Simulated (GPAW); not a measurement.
CsAu:

```
Au Cs
1.0
     4.25800    0.00000    0.00000
     0.00000    4.25800    0.00000
     0.00000    0.00000    4.25800
Au Cs
1 1
Direct
  0.00000 0.00000 0.00000
  0.50000 0.50000 0.50000
```

Base run:

```yaml
Program: GPAW 26.7.0
Functional: PBEsol
Potentials_or_basis: PAW data sets generated in the run's folder for this functional
Cutoff: 600 eV
Basis: pw
k_mesh: 6 × 6 × 6
Occupations: fermi-dirac, width 0.05 eV
Spin: no spin polarisation
Hubbard_terms: Au d U = 2 eV
```

Its results: band gap on the k mesh 0.67 eV, indirect (least direct gap 1.31 eV); pressure -0.6 GPa.

Q: The run is repeated on the same cell with these changes: hubbard terms from Au d U = 2 eV to none. What comes out?

A: Band gap on the k mesh 0.83 eV, indirect (least direct gap 1.46 eV); pressure -0.7 GPa.

Caveats: spin-orbit coupling is left out, which moves the levels of the heavy elements; the U is typed as a test and isn't derived for this compound (some runs).

Not every run made on this cell is shown here.

Wall times with 2 atoms in the input: PBEsol+U band structure, 90 s on one thread of Arm Neoverse V1; PBEsol band structure, 2.3 min on one thread of Intel Xeon at 2.5 GHz (Skylake/Cascade Lake). Each time covers all that its run computed. The hosts were shared with other jobs, which can slow a run.
